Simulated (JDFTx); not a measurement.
A run of JDFTx 1.7.0 (patched build) is set up as follows.

Contents of HfPd.in:

```
lattice \
    6.2466492167     0.0000000000     0.0000000000 \
    0.0000000000     6.2466492167     0.0000000000 \
    0.0000000000     0.0000000000     6.2466492167
coords-type Lattice
ion Hf     0.0000000000     0.0000000000     0.0000000000 1
ion Pd     0.5000000000     0.5000000000     0.5000000000 1

ion-species pseudo/Hf.upf
ion-species pseudo/Pd.upf
elec-cutoff 41 328
elec-ex-corr gga-PBEsol
kpoint-folding 8 8 8
elec-smearing Fermi 0.0018374661
elec-n-bands 22
electronic-SCF nIterations 100 energyDiffThreshold 1e-09
electronic-minimize nIterations 30 energyDiffThreshold 1e-7
converge-empty-states yes
forces-output-coords Cartesian

dump-name run.$VAR
dump End Ecomponents EigStats BandEigs Kpoints Forces Stress
```

Potentials or basis: PseudoDojo-SR-PBEsol-0.4.1-standard with smoothed tails.

Run with:

```console
$ jdftx -c 1 -i HfPd.in -o HfPd.out
```

Problem. Estimate the pressure.

Solution. -2.6 GPa.

Problem. What does it give for the band gap on the k mesh?

Solution. None (metal or under the smearing width).

Caveat: this set's palladium file may shift the pressure by some GPa. The run has no spin-orbit coupling, so splittings on Hf are missing.

Cost: the PBEsol single point behind this (2 atoms in its input) took 96 s (wall time) on one thread of Intel Xeon Platinum 8488C (Sapphire Rapids). The host was shared with other jobs.
